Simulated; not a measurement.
# MgZn2 (P6_3/mmc): reference runs

Aim: a first look at MgZn2 with PBE, on the cell as given and on a disturbed one.

All numbers are computed with an electronic-structure code; they aren't measurements. Logs are shortened: lines on timing, memory, paths and dates and some standing lists are left out, and cuts for length are marked.

### 1 Starting point

It takes space group P6_3/mmc (No. 194, hexagonal). Conventional cell: a = 2.987 Å, b = 2.987 Å, c = 13.526 Å, α = 90.00°, β = 90.00°, γ = 120.00°. Zn (site symmetry 3m) is surrounded by 9 Zn at 2.70 to 2.99 Å and 3 Mg at 2.91 Å. Mg (site symmetry -6m2) has 6 Zn at 2.91 Å and 6 Mg at 2.99 Å as nearest neighbours.

The cell comes from a database or a generator and needn't be the stable form of this composition.

### 2 Single point, PBE

The input, input.yaml:

```yaml
crystal:
  lattice:
    - [2.9867637839, 0.0, 0.0]
    - [-1.4933818919, 2.5866133119, 0.0]
    - [0.0, 0.0, 13.526458]
  atoms:
    - { symbol: Zn, position: [0.6666666667, 0.3333333333, 0.577009] }
    - { symbol: Zn, position: [0.6666666667, 0.3333333333, 0.922991] }
    - { symbol: Zn, position: [0.3333333333, 0.6666666667, 0.077009] }
    - { symbol: Zn, position: [0.3333333333, 0.6666666667, 0.422991] }
    - { symbol: Mg, position: [0.3333333333, 0.6666666667, 0.75] }
    - { symbol: Mg, position: [0.6666666667, 0.3333333333, 0.25] }
hamiltonian:
  xc: pbe
  pseudopotentials: { kind: paw }
kpoints:
  mp_grid: { grid: [10, 10, 2] }
scf:
  occupations: { method: fermi_dirac, width: 0.05 }
output:
  forces: true
  stress: true
  eigenvalues: true
```

Potentials or basis: built-in PAW.

The run is started by

```
$ dft run input.yaml --threads 2 --pin off --max-ram 5120MiB --backend cpu --events-out ev --progress --plain --runs-dir out
```

Output:

```text
Warning: RAYON_NUM_THREADS=2 ignored (pool sized by the plan → 2); use --threads N
Engine: dft, x86_64-unknown-linux-gnu
Pseudopotentials: kind: paw
Pseudopotential: Zn, paw, valence charge 12, recommended cutoff 420 eV (normal), Zn.paw
Pseudopotential: Mg, paw, valence charge 10, recommended cutoff 420 eV (normal), Mg.paw
Functional definition: PBE
  parameter kappa = 0.804
  parameter beta = 0.06672455060314922
  exchange = pbe_x(kappa = kappa, mu = beta*pi^2/3)
  correlation = pbe_c(beta = beta)
Crystal: 6 atoms, lattice volume = 104.500 Å³
Basis set: ecut = 420 eV, 1977 PW (Γ), exchange–correlation on 40×40×192 points (8 copies of the dense FFT grid, shifted against one another)
Bands: 41, of which v1, the nominal top of the filled ones, is band 34 counted from 1 (33 counted from 0)
Symmetry: 24 space group operations
Space group: P63/mmc (ITA 194), of the structure as read, at distance tolerance 4.7e-5 Å
k-points: 28 of 200
Non-local potential: Zn, projectors of the file, l = 0: 2, l = 1: 2, l = 2: 3, l = 3: 1
Non-local potential: Mg, projectors of the file, l = 0: 3, l = 1: 2, l = 2: 1
PAW form: soft (Blöchl's): semilocal exchange-correlation on the pseudo side does not see the compensation charge
PAW one-centre angular grid: Zn, 590 points (default); XC on 64 Gauss nodes
PAW one-centre angular grid: Mg, 110 points (default); XC on 64 Gauss nodes
Initial density: superposition of atomic densities (neutral atoms: chi_scale 0, normalization atom), corrected by the library's trained network
Initial wavefunctions: pseudopotential atomic-orbital guess
Functional: x = pbe(κ = 0.804, μ = 0.2195149727645171), c = pbe(β = 0.06672455060314922)
SCF iter   1: F=—  HF=-17123.606130 eV  |F-HF|=—  |Δ(HF+E_count)|=         —  Δρ=1.18e-3  dr2=3.26e-3  ethr=1.77e-3  ⟨swp⟩=9.3  Hψ=5474  notcnv=0  defer=7
preconditioner: auto → Kerker (q_TF=auto, 2.540 Å⁻¹)  [metal: Δε(μ)=0.015 eV  Ē_g=10.013 eV  σ=0.050 eV  W_gap=0.08  n_scr=28 (ndim 8)  ℏωp=26.2 eV  f_vac=0.000  D(μ)=3.81/eV (n_scr^D=28)]
SCF iter   2: F=—  HF=-17123.602189 eV  |F-HF|=—  |Δ(HF+E_count)|=   3.94e-3  Δρ=1.03e-3  dr2=1.70e-3  ethr=4.79e-6  ⟨swp⟩=2.4  Hψ=2269  notcnv=0  defer=13
SCF iter   3: F=—  HF=-17123.602070 eV  |F-HF|=—  |Δ(HF+E_count)|=   1.19e-4  Δρ=4.66e-4  dr2=6.41e-4  ethr=2.49e-6  ⟨swp⟩=2.0  Hψ=1706  notcnv=0  defer=13
SCF iter   4: F=—  HF=-17123.601982 eV  |F-HF|=—  |Δ(HF+E_count)|=   8.79e-5  Δρ=2.35e-4  dr2=5.87e-5  ethr=9.43e-7  ⟨swp⟩=1.9  Hψ=1198  notcnv=0  defer=13
SCF iter   5: F=—  HF=-17123.601946 eV  |F-HF|=—  |Δ(HF+E_count)|=   3.60e-5  Δρ=1.23e-4  dr2=8.18e-6  ethr=8.63e-8  ⟨swp⟩=2.2  Hψ=1945  notcnv=0  defer=13
SCF iter   6: F=—  HF=-17123.601947 eV  |F-HF|=—  |Δ(HF+E_count)|=   5.89e-7  Δρ=1.31e-5  dr2=2.23e-7  ethr=1.20e-8  ⟨swp⟩=2.0  Hψ=1837  notcnv=0  defer=13
SCF iter   7: F=-17123.601947 eV  HF=-17123.601947 eV  |F-HF|=7.83e-9  |Δ(HF+E_count)|=   2.39e-8  Δρ=5.35e-6  dr2=2.65e-8  ethr=1.47e-10  ⟨swp⟩=8.6  Hψ=5306  notcnv=0
SCF 1 converged in 7 iterations: F = -17123.601947 eV  dr2 = 2.65e-8
SCF converged after 7 iterations
Free energy (F): -17123.601947 eV
Harris-Foulkes:  -17123.601947 eV  (|F-HF|=7.83e-9)
Internal energy: -17123.571921 eV  (E = F + TS)
E sigma→0 (E₀):  -17123.586934 eV
Entropy (-TS):   -0.030026 eV (-5.004 meV/atom)
Fermi energy:    8.925775 eV
--- Per-component energies (eV) ---
  E_band       = -547.992357
  E_kinetic    = 673.649039
  E_local      = -9659.593728  (includes V_loc(G=0)·N_el)
  E_nonlocal   = 2633.378203
  E_hartree    = 3855.124984
  E_xc         = -607.464858
  E_vxc        = -283.303180  (∫ρ·V_xc dr)
  E_paw        = -7883.679171  (= ΣΔE_a)
  E_vpaw       = -1622.366695  (= ΣTr[D̂ρ^β])
  E_aug_tail   = -0.001455  (compensation charges beyond the density's cutoff)
  E_ewald      = -6134.984935
  E_smearing   = -0.030026  (= −TS)
  E_closure    = -0.000000  (closes the sum)
  Σ components = -17123.601947   (vs F -17123.601947, Δ=0.00e0)
--- Forces (eV/Å), atoms counted from 1 ---
  atom   1  Zn     0.00000000    -0.00000000     0.04014513
  atom   2  Zn     0.00000000    -0.00000000    -0.04014513
  atom   3  Zn    -0.00000000     0.00000000     0.04014513
  atom   4  Zn    -0.00000000     0.00000000    -0.04014513
  atom   5  Mg     0.00000000     0.00000000     0.00000000
  atom   6  Mg    -0.00000000    -0.00000000     0.00000000
  max |Σ_I F_I| component: 3.70e-17 eV/Å
--- Stress (GPa, compression-positive) ---
        0.608915      -0.000000      -0.000000
       -0.000000       0.608915      -0.000000
       -0.000000      -0.000000      -0.772955
  P = ⅓ Tr σ = 0.1483 GPa (1.483 kbar)
--- Band table (eV; the first three rows and the last of 28) ---
  k-point 0: bands = ["-67.0468", "-67.0468", "-33.7903", "-33.7903", "-33.7785", "-33.7785", "-33.7785", "-33.7785", "-0.3278", "0.0574", "0.9285", "0.9954", "1.4220", "1.4492", "1.4492", "1.4502", "1.4502", "1.4612", "1.4654", "1.4654", "1.4655", "1.4655", "1.5627", "1.7340", "1.7340", "1.7344", "1.7344", "1.9310", "1.9310", "1.9326", "1.9326", "3.3515", "3.6630", "7.0535", "8.3835", "12.8232", "14.1851", "20.0037", "20.6109", "20.6109", "20.9666"]
  k-point 1: bands = ["-67.0468", "-67.0468", "-33.7903", "-33.7903", "-33.7785", "-33.7785", "-33.7785", "-33.7785", "-0.1725", "-0.1725", "0.9805", "0.9805", "1.4497", "1.4497", "1.4497", "1.4497", "1.4586", "1.4586", "1.4655", "1.4655", "1.4655", "1.4655", "1.7342", "1.7342", "1.7342", "1.7342", "1.9318", "1.9318", "1.9318", "1.9318", "2.1204", "2.1204", "5.3495", "5.3495", "10.4464", "10.4464", "16.9012", "16.9012", "20.7895", "20.7895", "20.7895"]
  k-point 2: bands = ["-67.0463", "-67.0463", "-33.7897", "-33.7897", "-33.7834", "-33.7834", "-33.7797", "-33.7797", "-0.1024", "0.2765", "1.0281", "1.0587", "1.3215", "1.4151", "1.4221", "1.4463", "1.4631", "1.4640", "1.5045", "1.5045", "1.5138", "1.5665", "1.5829", "1.7018", "1.7360", "1.7363", "1.7986", "1.8796", "1.9053", "1.9357", "1.9373", "3.5638", "3.9546", "7.3318", "8.5678", "13.0582", "14.3568", "18.0541", "18.7924", "18.8181", "19.4651"]
  k-point 27: bands = ["-67.0412", "-67.0412", "-33.8188", "-33.8188", "-33.8090", "-33.8090", "-33.7826", "-33.7826", "1.1531", "1.1531", "1.2196", "1.2196", "1.2528", "1.2528", "1.4661", "1.4661", "1.4947", "1.4947", "1.5987", "1.5987", "1.6567", "1.6567", "1.8368", "1.8368", "1.8587", "1.8587", "1.9073", "1.9073", "6.3854", "6.3854", "7.9467", "7.9467", "8.5620", "8.5620", "8.9520", "8.9520", "10.1662", "10.1662", "10.6752", "10.6752", "12.0450"]
```

Run time: 7.7 s. Hardware: 2 threads of Intel Xeon at 2.50GHz (Skylake/Cascade Lake), shared host; peak memory 0.44 GiB.

What came out:

- Free energy: -17123.6019 eV
- Pressure: 0.1 GPa
- Largest force: 0.040 eV/Å
- Band gap on the k mesh: none (metal or under the smearing width)

Forces on the atoms (eV/Å):
```
Zn   0.000  0.000  0.040
Zn   0.000  0.000 -0.040
Zn   0.000  0.000  0.040
Zn   0.000  0.000 -0.040
Mg   0.000  0.000  0.000
Mg   0.000  0.000  0.000
```

### 3 Single point, PBE (atoms moved at random, drawn with an rms of 0.05 Å)

The input, input.yaml:

```yaml
crystal:
  lattice:
    - [2.9867637839, 0.0, 0.0]
    - [-1.4933818919, 2.5866133119, 0.0]
    - [0.0, 0.0, 13.526458]
  atoms:
    - { symbol: Zn, position: [0.655651, 0.318085, 0.577489] }
    - { symbol: Zn, position: [0.665174, 0.324436, 0.921312] }
    - { symbol: Zn, position: [0.326025, 0.659894, 0.078313] }
    - { symbol: Zn, position: [0.338141, 0.653705, 0.42427] }
    - { symbol: Mg, position: [0.327745, 0.674993, 0.752035] }
    - { symbol: Mg, position: [0.656297, 0.322086, 0.243993] }
hamiltonian:
  xc: pbe
  pseudopotentials: { kind: paw }
kpoints:
  mp_grid: { grid: [10, 10, 2] }
scf:
  occupations: { method: fermi_dirac, width: 0.05 }
output:
  forces: true
  stress: true
  eigenvalues: true
```

Potentials or basis: built-in PAW.

The run is started by

```
$ dft run input.yaml --threads 2 --pin off --max-ram 5120MiB --backend cpu --events-out ev --progress --plain --runs-dir out
```

Wall time 39 s (2 threads of Intel Xeon at 2.50GHz (Skylake/Cascade Lake), shared host); peak memory 0.58 GiB.

It converged, with:

```yaml
Free_energy: -17123.5788 eV
Pressure: 0.2 GPa
Largest_force: 0.337 eV/Å
Band_gap_on_the_k_mesh: none (metal or under the smearing width)
```

Forces on the atoms (eV/Å):
```
Zn   0.014  0.030  0.108
Zn  -0.026  0.026  0.142
Zn   0.005 -0.008 -0.246
Zn  -0.040  0.002 -0.227
Mg   0.028 -0.056 -0.113
Mg   0.019  0.006  0.337
```

Stress tensor (GPa, compression positive):
```
 0.59  0.01  0.06
 0.01  0.72  0.02
 0.06  0.02 -0.59
```

Levels at points of the mesh, in eV from the Fermi level:
```
              k point  band 31  band 32  band 33  band 34  band 35  band 36  band 37  band 38
   (0.00, 0.00, 0.00)    -6.97    -5.58    -5.25    -1.86    -0.54     3.92     5.24    11.05
  (0.00, 0.00, -0.50)    -6.90    -6.71    -3.59    -3.54     1.50     1.56     7.92     8.02
  (0.00, -0.50, 0.00)    -2.73    -2.62    -2.11    -1.97    -0.20     0.09     0.70     1.05
 (0.00, -0.50, -0.50)    -2.97    -2.93    -1.75    -1.70    -0.66    -0.60     1.92     1.95
  (-0.50, 0.00, 0.00)    -2.74    -2.61    -2.10    -1.96    -0.22     0.10     0.70     1.02
 (-0.50, 0.00, -0.50)    -2.97    -2.92    -1.73    -1.69    -0.68    -0.60     1.89     1.94
 (-0.50, -0.50, 0.00)    -2.74    -2.62    -2.09    -1.97    -0.21     0.10     0.72     1.00
(-0.50, -0.50, -0.50)    -2.97    -2.93    -1.73    -1.69    -0.66    -0.62     1.88     1.97
```
